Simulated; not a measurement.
I need the orbital character of the bands of PbClF, space group P4/nmm. Use the DFT code, driven from Python. Use: LDA, PAW, the default cutoff (420 eV here), 4×4×2 k-points, fixed occupations.

`pbclf.vasp`
```text
PbClF
1.0
   4.10600000    0.00000000    0.00000000
   0.00000000    4.10600000    0.00000000
   0.00000000    0.00000000    7.23000000
Pb Cl F
2 2 2
Direct
   0.00000000    0.50000000    0.20000000
   0.50000000    0.00000000    0.80000000
   0.00000000    0.50000000    0.65000000
   0.50000000    0.00000000    0.35000000
   0.00000000    0.00000000    0.00000000
   0.50000000    0.50000000    0.00000000
```

Script `pbclf_fatbands.py`:
```python
'''Orbital character of the bands of PbClF.'''

from pathlib import Path
import sys
import warnings

import dft
from ase.io import read
import pandas as pd


def main() -> None:
    warnings.simplefilter('ignore', dft.DeckWarning)

    atoms = read('pbclf.vasp', format='vasp')
    cell = dft.Crystal.from_ase(atoms)

    points = {'G': (0.0, 0.0, 0.0), 'X': (0.0, 0.5, 0.0), 'M': (0.5, 0.5, 0.0), 'Z': (0.0, 0.0, 0.5), 'R': (0.0, 0.5, 0.5), 'A': (0.5, 0.5, 0.5)}
    base = (
        cell.calculation()
        .functional('lda')
        .scf(tolerance=1e-08)
        .occupations('fixed')
        .kpoints(4, 4, 2, center='gamma')
        .band_structure(list(points.values()), intervals=1)
        .fat_bands()
    )
    try:
        out = base.run(threads=1)
    except dft.NonConvergedError as error:
        sys.exit(f'no convergence: {error}')
    except dft.RefusalError as error:
        sys.exit(f'input refused: {error}')
    summary = out.report
    file = Path(out.write_results('results')) / 'fatbands.tsv'
    names = file.read_text().splitlines()[0].lstrip('# ').split('\t')
    table = pd.read_csv(file, sep='\t', comment='#', names=names)
    near = table[table.e_minus_ef.abs() < 2]
    for ik, label in enumerate(points):
        print(label)
        for _, row in near[near.ik == ik].iterrows():
            main = row[names[4:]].astype(float).nlargest(2)
            print(f'   band {int(row.band):3d} {row.e_minus_ef:7.3f} eV  ' + ', '.join(f'{k} {v:.2f}' for k, v in main.items()))


if __name__ == '__main__':
    main()
```

```console
$ python pbclf_fatbands.py
G
   band  21  -1.969 eV  f4_l1_2P 0.34, f5_l1_2P 0.34
   band  22  -1.830 eV  cl2_l1_3P 0.41, cl3_l1_3P 0.41
   band  23  -1.412 eV  cl2_l1_3P 0.44, cl3_l1_3P 0.44
   band  24  -1.412 eV  cl2_l1_3P 0.44, cl3_l1_3P 0.44
   band  25  -0.942 eV  cl2_l1_3P 0.45, cl3_l1_3P 0.45
   band  26  -0.942 eV  cl2_l1_3P 0.45, cl3_l1_3P 0.45
   band  27  -0.334 eV  cl2_l1_3P 0.41, cl3_l1_3P 0.41
X
   band  22  -0.971 eV  cl2_l1_3P 0.37, cl3_l1_3P 0.37
   band  23  -0.971 eV  cl2_l1_3P 0.37, cl3_l1_3P 0.37
   band  24  -0.876 eV  cl2_l1_3P 0.49, cl3_l1_3P 0.49
   band  25  -0.876 eV  cl2_l1_3P 0.49, cl3_l1_3P 0.49
   band  26  -0.155 eV  cl2_l1_3P 0.32, cl3_l1_3P 0.32
   band  27  -0.155 eV  cl2_l1_3P 0.32, cl3_l1_3P 0.32
M
   band  24  -1.105 eV  cl2_l1_3P 0.37, cl3_l1_3P 0.37
   band  25  -1.105 eV  cl2_l1_3P 0.37, cl3_l1_3P 0.37
   band  26  -0.529 eV  cl2_l1_3P 0.37, cl3_l1_3P 0.37
   band  27  -0.529 eV  cl2_l1_3P 0.37, cl3_l1_3P 0.37
Z
   band  22  -1.630 eV  cl2_l1_3P 0.45, cl3_l1_3P 0.45
   band  23  -1.630 eV  cl2_l1_3P 0.45, cl3_l1_3P 0.45
   band  24  -1.057 eV  cl2_l1_3P 0.26, cl3_l1_3P 0.26
   band  25  -0.743 eV  cl2_l1_3P 0.45, cl3_l1_3P 0.45
   band  26  -0.743 eV  cl2_l1_3P 0.45, cl3_l1_3P 0.45
   band  27  -0.000 eV  cl2_l1_3P 0.45, cl3_l1_3P 0.45
R
   band  22  -0.893 eV  cl2_l1_3P 0.49, cl3_l1_3P 0.49
   band  23  -0.893 eV  cl2_l1_3P 0.49, cl3_l1_3P 0.49
   band  24  -0.838 eV  cl2_l1_3P 0.38, cl3_l1_3P 0.38
   band  25  -0.838 eV  cl2_l1_3P 0.38, cl3_l1_3P 0.38
   band  26  -0.184 eV  cl2_l1_3P 0.32, cl3_l1_3P 0.32
   band  27  -0.184 eV  cl2_l1_3P 0.32, cl3_l1_3P 0.32
A
   band  24  -1.832 eV  cl2_l1_3P 0.38, cl3_l1_3P 0.38
   band  25  -1.832 eV  cl2_l1_3P 0.38, cl3_l1_3P 0.38
   band  26  -0.988 eV  cl2_l1_3P 0.47, cl3_l1_3P 0.47
   band  27  -0.988 eV  cl2_l1_3P 0.47, cl3_l1_3P 0.47
```

What to keep in mind:
- The computed bands are complete only to about 5.6 eV above the Fermi level.
- The Fermi level of a run with fixed occupations marks the highest occupied state on its mesh, not mid-gap.
- The starting cell is as deposited in a crystallographic database; the results hold for this polymorph, which needn't be the stable one.
- Levels are Kohn-Sham eigenvalues on this mesh, without spin-orbit coupling.
- Energies are less the Fermi level and bands count from 0. Only the largest channels are printed, equivalent atoms hold more, and in degenerate sets the split between sites is arbitrary; shells that the potentials lack have no channel.
- Timing: 4.1 s on 1 thread of Arm Neoverse V2, on a shared host, peak memory 0.49 GiB.

(Lines on the test bed's own set-up are left out of the output.)
